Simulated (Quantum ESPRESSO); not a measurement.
A run of Quantum ESPRESSO 7.5 is set up as follows.

pw.in

```
&CONTROL
  calculation = 'vc-relax'
  prefix = 'pwscf'
  outdir = './tmp'
  pseudo_dir = './pseudo'
  tprnfor = .true.
  tstress = .true.
  disk_io = 'low'
  nstep = 40
  forc_conv_thr = 0.0004
  etot_conv_thr = 1d-05
/
&SYSTEM
  ibrav = 0
  nat = 2
  ntyp = 2
  ecutwfc = 45
  ecutrho = 360
  nbnd = 16
  input_dft = 'pw86pbe'
  occupations = 'smearing'
  smearing = 'mp'
  degauss = 0.01469973
  vdw_corr = 'grimme-d3'
  dftd3_version = 4
  dftd3_threebody = .false.
/
&ELECTRONS
  conv_thr = 4d-10
  electron_maxstep = 120
  mixing_beta = 0.2
  diago_david_ndim = 3
  diagonalization = 'rmm-davidson'
/
&IONS
  ion_dynamics = 'bfgs'
/
&CELL
  cell_dynamics = 'bfgs'
  press = 0
  press_conv_thr = 0.3
/
ATOMIC_SPECIES
Se    78.9710 se_pbe_v1.uspp.F.UPF
Ge    72.6300 ge_pbe_v1.4.uspp.F.UPF
CELL_PARAMETERS angstrom
   0.0000000000    2.8084536552    2.8084536552
   2.8084536552    0.0000000000    2.8084536552
   2.8084536552    2.8084536552    0.0000000000
ATOMIC_POSITIONS crystal
Se     0.5000000000    0.5000000000    0.5000000000
Ge     0.0000000000    0.0000000000    0.0000000000
K_POINTS automatic
8 8 8 0 0 0
```

Potentials or basis: GBRV 1.5 PBE.

Launch:

```bash
$ OMP_NUM_THREADS=1 pw.x -in pw.in > pw.out
```

Problem. What does it give for the space group after relaxing (to 0.05 Å)?

Solution. Fm-3m (No. 225).

Problem. What does it give for the relaxed volume?

Solution. 24.57 Å³/atom.

Final structure:
```yaml
crystal:
  lattice:
    - [0.00000, 2.90723, 2.90723]
    - [2.90723, 0.00000, 2.90723]
    - [2.90723, 2.90723, 0.00000]
  atoms:
    - { symbol: Se, position: [0.50000, 0.50000, 0.50000] }
    - { symbol: Ge, position: [0.00000, 0.00000, 0.00000] }
```

Caveat: the potentials were made for another functional, which shifts forces and pressure.

Run time: the Quantum ESPRESSO run behind this (2 atoms in its input) took 3.4 min (wall time) on one thread of Arm Neoverse V2. The host was shared, so the time is rough.
